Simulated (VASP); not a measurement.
# Na3Cl (P4/mmm) in VASP: a series of runs, part 2 of 2

VASP 6.6.1. Earlier steps stand in the parts before.

## Step 3: Single point, PBE

Contents of INCAR:

```
SYSTEM = Na3Cl
ALGO     = Fast           ! electronic algorithm
EDIFF    = 1E-6           ! SCF threshold, eV
ENCUT    = 520            ! plane-wave cutoff, eV
GGA      = PE             ! functional
ISIF     = 2              ! what is computed and relaxed
ISMEAR   = 0              ! smearing method
LASPH    = .True.         ! aspherical terms in the spheres
LCHARG   = .False.        ! write CHGCAR
LREAL    = .False.        ! projectors in reciprocal space
LWAVE    = .False.        ! write WAVECAR
NBANDS   = 22             ! bands
NELM     = 100            ! most SCF steps
PREC     = Accurate       ! precision mode
SIGMA    = 0.1            ! smearing width, eV
```

Contents of KPOINTS:

```
k-points
0
Gamma
  4 4 2
  0 0 0
```

Contents of POSCAR:

```
Na3Cl
1.0
    3.4864163500      0.0000000000      0.0000000000
    0.0000000000      3.4864163500      0.0000000000
    0.0000000000      0.0000000000      9.4869652300
Na Cl
3 1
Direct
    0.0000000000      0.0000000000      0.5000000000
    0.5000000000      0.5000000000      0.8256670200
    0.5000000000      0.5000000000      0.1743329800
    0.0000000000      0.0000000000      0.0000000000
```

Potentials or basis: VASP PAW PBE potentials, release 64 (Na_pv, Cl).

Launch:

```
$ cat potpaw_PBE.64/Na_pv/POTCAR potpaw_PBE.64/Cl/POTCAR > POTCAR
$ mpirun -np 1 vasp_std > vasp.out
```

OUTCAR:

```text
SYSTEM = Na3Cl
   EDIFF = 1E-6
   ENCUT = 520
   GGA = PE
   ISIF = 2
   ISMEAR = 0
   LASPH = .True.
   LREAL = .False.
   NELM = 100
   PREC = Accurate

 ion  position               nearest neighbor table
   1  0.000  0.000  0.500-
   2  0.500  0.500  0.826-
   3  0.500  0.500  0.174-
   4  0.000  0.000  0.000-

  LATTYP: Found a simple tetragonal cell.
 ALAT       =     3.4864163500
 C/A-ratio  =     2.7211222865

  Lattice vectors:

 A1 = (   3.4864163500,   0.0000000000,   0.0000000000)
 A2 = (   0.0000000000,   3.4864163500,   0.0000000000)
 A3 = (   0.0000000000,   0.0000000000,   9.4869652300)

Analysis of symmetry for initial positions (statically):
=====================================================================
 Subroutine PRICEL returns:
 Original cell was already a primitive cell.

 Routine SETGRP: Setting up the symmetry group for a
 simple tetragonal supercell.

 Subroutine GETGRP returns: Found 16 space group operations
 (whereof 16 operations were pure point group operations)
 out of a pool of 16 trial point group operations.

The static configuration has the point symmetry D_4h.

Analysis of symmetry for dynamics (positions and initial velocities):
=====================================================================
 Subroutine PRICEL returns:
 Original cell was already a primitive cell.

 Routine SETGRP: Setting up the symmetry group for a
 simple tetragonal supercell.

 Subroutine GETGRP returns: Found 16 space group operations
 (whereof 16 operations were pure point group operations)
 out of a pool of 16 trial point group operations.

The dynamic configuration has the point symmetry D_4h.

 Subroutine INISYM returns: Found 16 space group operations
 (whereof 16 operations are pure point group operations),
 and found     1 'primitive' translations

----------------------------------------------------------------------------------------

                                     Primitive cell

  volume of cell :     115.3150

  direct lattice vectors                    reciprocal lattice vectors
     3.486416350  0.000000000  0.000000000     0.286827475  0.000000000  0.000000000
     0.000000000  3.486416350  0.000000000     0.000000000  0.286827475  0.000000000
     0.000000000  0.000000000  9.486965230     0.000000000  0.000000000  0.105407786

  length of vectors
     3.486416350  3.486416350  9.486965230     0.286827475  0.286827475  0.105407786

  position of ions in fractional coordinates (direct lattice)
     0.000000000  0.000000000  0.500000000
     0.500000000  0.500000000  0.825667020
     0.500000000  0.500000000  0.174332980
     0.000000000  0.000000000  0.000000000

  ion indices of the primitive-cell ions
   primitive index   ion index
                 1           1
                 2           2
                 3           3
                 4           4

----------------------------------------------------------------------------------------

 KPOINTS: k-points

Automatic generation of k-mesh.
 Grid dimensions read from file:
 generate k-points for:    4    4    2

 Generating k-lattice:

  Cartesian coordinates                     Fractional coordinates (reciprocal lattice)
     0.071706869  0.000000000  0.000000000     0.250000000  0.000000000  0.000000000
     0.000000000  0.071706869  0.000000000     0.000000000  0.250000000  0.000000000
     0.000000000  0.000000000  0.052703893     0.000000000  0.000000000  0.500000000

  Length of vectors
     0.071706869  0.071706869  0.052703893

  Shift w.r.t. Gamma in fractional coordinates (k-lattice)
     0.000000000  0.000000000  0.000000000

 Subroutine IBZKPT returns following result:
 ===========================================

 Found     12 irreducible k-points:

 Following reciprocal coordinates:
            Coordinates               Weight
  0.000000  0.000000  0.000000      1.000000
  0.250000  0.000000  0.000000      4.000000
  0.500000  0.000000  0.000000      2.000000
  0.250000  0.250000  0.000000      4.000000
  0.500000  0.250000  0.000000      4.000000
  0.500000  0.500000  0.000000      1.000000
  0.000000  0.000000  0.500000      1.000000
  0.250000  0.000000  0.500000      4.000000
  0.500000  0.000000  0.500000      2.000000
  0.250000  0.250000  0.500000      4.000000
  0.500000  0.250000  0.500000      4.000000
  0.500000  0.500000  0.500000      1.000000
   k-points           NKPTS =     12   k-points in BZ     NKDIM =     12   number of bands    NBANDS=     22
   number of dos      NEDOS =    301   number of ions     NIONS =      4
   total plane-waves  NPLWV =  56448
   dimension x,y,z NGX =    28 NGY =   28 NGZ =   72
   dimension x,y,z NGXF=    56 NGYF=   56 NGZF=  144
   ions per type =               3   1
   NGX,Y,Z   is equivalent  to a cutoff of  13.35, 13.35, 12.62 a.u.
   NGXF,Y,Z  is equivalent  to a cutoff of  26.70, 26.70, 25.23 a.u.
 SYSTEM =  Na3Cl
   PREC   = accura    normal or accurate (medium, high low for compatibility)
   ISTART =      0    job   : 0-new  1-cont  2-samecut
   ICHARG =      2    charge: 1-file 2-atom 10-const
   ISPIN  =      1    spin polarized calculation?
   LNONCOLLINEAR =      F non collinear calculations
   LSORBIT =      F    spin-orbit coupling
   LASPH  =      T    aspherical Exc in radial PAW
   ENCUT  =  520.0 eV  38.22 Ry    6.18 a.u.   6.48  6.48 17.64*2*pi/ulx,y,z
   NELM   =    100;   NELMIN=  2; NELMDL= -5     # of ELM steps
   EDIFF  = 0.1E-05   stopping-criterion for ELM
   LREAL  =      F    real-space projection
   EDIFFG = 0.1E-04   stopping-criterion for IOM
   NSW    =      0    number of steps for IOM
   IBRION =     -1    ionic relax: 0-MD 1-quasi-New 2-CG
   NFREE  =      0    steps in history (QN), initial steepest desc. (CG)
   ISIF   =      2    stress and relaxation
   ISYM   =      2    0-nonsym 1-usesym 2-fastsym
   POTIM  = 0.5000    time-step for ionic-motion
   TEBEG  =    0.0;   TEEND  =   0.0 temperature during run
   PSTRESS=    0.0 pullay stress
   NELECT =      28.0000    total number of electrons
   NUPDOWN=      -1.0000    fix difference up-down
   EMIN   =  10.00;   EMAX   =-10.00  energy-range for DOS
   EFERMI =   0.00;   METHOD = LEGACY
   ISMEAR =     0;   SIGMA  =   0.10  broadening in eV -4-tet -1-fermi 0-gaus
   EFERMI_NEDOS =   21; number of points for ismear=-14 and -15
   IALGO  =     68    algorithm
   IMIX   =      4    mixing-type and parameters
     AMIX     =   0.40;   BMIX     =  1.00
     AMIX_MAG =   1.60;   BMIX_MAG =  1.00
  volume/ion in A,a.u.               =      28.83       194.55
  Fermi-wavevector in a.u.,A,eV,Ry     =   1.021329  1.930032 14.192407  1.043112
  Thomas-Fermi vector in A             =   2.154947
   LORBIT       =      0    0 simple, 1 ext, 2 COOP (PROOUT), +10 PAW based schemes
   GGA     = PE    functional components
   LHFCALC =     F    Hartree Fock is set to
   AEXX    =    0.0000 exact exchange contribution
   IVDW    =     0    specifies the selected vdW correction
   LEPSILON=     F    determine dielectric tensor
   LRPA    =     F    only Hartree local field effects (RPA)
 non-spin polarized calculation
 RMM-DIIS sequential band-by-band and
 Gauss-broadening in eV      SIGMA  =   0.10
  energy-cutoff  :      520.00
  volume of cell :      115.32
 maximum number of plane-waves:      3164
 NGX is ok and might be reduce to    28
   NGX = 13   NGY = 13   NGZ = 35

 number of electron      27.9999988 magnetization

 Free energy of the ion-electron system (eV)
  ---------------------------------------------------
  ext. energy  EPLUGINS =         0.00000000
  ---------------------------------------------------
  free energy    TOTEN  =        -8.82249588 eV

  energy without entropy =       -8.81162581  energy(sigma->0) =       -8.81706085

 E-fermi :   1.9667     XC(G=0):  -7.2607

 val. band max:        1.8582867385   @ k =   0.5000   0.0000   0.5000
 cond. band min:       1.9793172234   @ k =   0.2500   0.2500   0.5000
 fundamental gap:      0.1210304849
 Fermi energy:         1.9666740475

 k-point     1 :       0.0000    0.0000    0.0000
  band No.  band energies     occupation
      1     -23.5532      2.00000
      2     -23.5275      2.00000
      3     -23.5275      2.00000
      4     -23.5240      2.00000
      5     -23.5240      2.00000
      6     -23.5177      2.00000
[... 274 lines left out ...]
      6     -23.5101      2.00000
[... 14 lines left out ...]
     21       6.1209      0.00000
     22       6.8488      0.00000

------------------------ aborting loop because EDIFF is reached ----------------------------------------

  FORCE on cell =-STRESS in cart. coord.  units (eV):
  Direction    XX          YY          ZZ          XY          YZ          ZX
  --------------------------------------------------------------------------------------
  -------------------------------------------------------------------------------------
  Total        0.3884373      0.3884373      0.7442818      0.0000000     -0.0000000      0.0000000
  in kB        5.3969172      5.3969172     10.3409906      0.0000000     -0.0000000      0.0000000
  external PRESSURE =       7.0449417 kB  Pullay stress =       0.0000000 kB

 VOLUME and BASIS-vectors are now :
 -----------------------------------------------------------------------------
  energy-cutoff  :      520.00
  volume of cell :      115.32
      direct lattice vectors                 reciprocal lattice vectors
     3.486416350  0.000000000  0.000000000     0.286827475  0.000000000  0.000000000
     0.000000000  3.486416350  0.000000000     0.000000000  0.286827475  0.000000000
     0.000000000  0.000000000  9.486965230     0.000000000  0.000000000  0.105407786

 POSITION                                       TOTAL-FORCE (eV/Angst)
 -----------------------------------------------------------------------------------
      0.00000      0.00000      4.74348        -0.000000     -0.000000      0.000000
      1.74321      1.74321      7.83307        -0.000000      0.000000     -0.071764
      1.74321      1.74321      1.65389         0.000000      0.000000      0.071764
      0.00000      0.00000      0.00000        -0.000000     -0.000000      0.000000
 -----------------------------------------------------------------------------------
    total drift:                                0.000000      0.000000      0.000000

  FREE ENERGIE OF THE ION-ELECTRON SYSTEM (eV)
  ---------------------------------------------------
  free  energy   TOTEN  =        -8.8224958802 eV

  energy  without entropy=       -8.8116258130  energy(sigma->0) =       -8.81706085
```

Wall time 19 s (1 thread of AMD EPYC 9R45 (Zen 5), shared host); peak memory 0.19 GiB.

What came out:

| Quantity | Value |
| --- | --- |
| Free energy | -8.8225 eV |
| Pressure | 0.7 GPa |
| Largest force | 0.072 eV/Å |
| Band gap on the k mesh | none (metal or under the smearing width) |

Forces on the atoms (eV/Å):
```
Na   0.000  0.000  0.000
Na   0.000  0.000 -0.072
Na   0.000  0.000  0.072
Cl   0.000  0.000  0.000
```

Levels at points of the mesh, in eV from the Fermi level:
```tsv
k point	band 11	band 12	band 13	band 14	band 15	band 16	band 17	band 18
(0.00, 0.00, 0.00)	-5.96	-4.29	-4.29	-3.00	-0.78	0.65	3.38	5.24
(0.50, 0.00, 0.00)	-6.58	-5.33	-4.04	0.06	0.15	1.11	1.93	3.72
(0.50, 0.50, 0.00)	-6.01	-6.01	-4.95	2.21	2.83	2.83	3.25	3.25
(0.00, 0.00, 0.50)	-5.98	-4.29	-4.29	-2.67	-1.64	2.24	2.36	5.26
(0.50, 0.00, 0.50)	-6.58	-5.33	-4.04	-0.11	0.46	1.20	1.77	2.95
(0.50, 0.50, 0.50)	-6.01	-6.01	-4.95	2.33	2.54	2.54	3.04	4.10
```

Caveat: the k mesh is coarse (spacing up to 0.45 Å⁻¹), so the values aren't converged.
